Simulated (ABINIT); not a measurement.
TiCo3 in ABINIT: the effect of potentials

The system is TiCo3.

```
Co Ti
1.0
     3.57100    0.00000    0.00000
     0.00000    3.57100    0.00000
     0.00000    0.00000    3.57100
Co Ti
3 1
Cartesian
  1.7855 1.7855 0.0000
  1.7855 0.0000 1.7855
  0.0000 1.7855 1.7855
  0.0000 0.0000 0.0000
```

Alike in all runs:

| Property | Result |
| --- | --- |
| Program | ABINIT 10.8.3 (patched build) |
| Task | single point |
| Functional | PBE |
| k mesh | 5 × 5 × 5 |
| Occupations | fermi-dirac, width 0.05 eV |
| Spin | collinear spin, ferromagnetic start |
| Starting moments | [2.0, 2.0, 2.0, 1.0] μB |

```csv
potentials,cutoff,pressure (GPa),moment (μB)
PseudoDojo NC SR PBE v0.4.1 standard,1306 eV,5.7,2.41
PseudoDojo NC SR PBE v0.4 stringent,1415 eV,5.3,2.35
PseudoDojo NC SR PBE v0.5 standard,1306 eV,5.7,2.41
PseudoDojo NC SR PBE v0.5 stringent,1415 eV,5.3,2.35
SG15 NC PBE v1.2,816 eV,?,?
SPMS NC PBE v1.0,816 eV,5.1,2.34
```

What does the run with potentials SG15 NC PBE v1.2 give?

Pressure 6.3 GPa; moment 2.42 μB.

Caveats: small starting moments can end in a higher magnetic state in this program.

Run times: 6 timed runs behind this (PBE single point; inputs of 4 atoms) needed 1.8 to 5.1 min of wall time each (median 4.3 min), on one thread of Arm Neoverse V1. Launch command: `abinit run.abi > log 2>&1`. The hosts were shared, so the times are rough.
